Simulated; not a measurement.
MnO: the effect of functional

Crystal: MnO.

```
Mn O
1.0
     2.99097   -1.72835    0.00000
     2.99097    1.72835    0.00000
    -1.99777    0.00000    2.82892
Mn O
1 1
Direct
  0.50020 0.50020 0.50067
  0.74980 0.74980 0.24934
```

The cell comes from a database or a generator and needn't be the stable form of this composition.

The cell isn't the ideal one: volume scaled by 1.02.

Alike in all runs:

| Property | Result |
| --- | --- |
| Program | unnamed code |
| Task | single point |
| Potentials or basis | all-electron LAPW, scalar-relativistic |
| Cutoff | 360 eV (chosen from the basis error) |
| Basis error allowed | 0.001 eV/atom |
| k mesh | 9 × 9 × 9 |
| Occupations | fermi-dirac, width 0.05 eV |
| Spin | collinear spin, ferromagnetic start |
| Starting moments | [4.0, 0.0] μB |

```csv
functional,pressure (GPa),moment (μB)
LDA,-14.2,4.99
PBEsol,?,?
r2SCAN,-8.3,5.00
```

Task: What does the run with functional PBEsol give?

Result: Pressure -10.1 GPa; moment 5.00 μB.

Caveats: a cell with one magnetic atom can't hold antiferromagnetic order, which such compounds often take.

Wall time of the runs with 2 atoms in the input: LDA single point, 2.3 min; PBEsol single point, 2.4 min; r2SCAN single point, 2.9 min. They ran on 2 threads of Arm Neoverse N1. Each time covers all that its run computed. The hosts were shared, so the times are rough. The program was a development build.
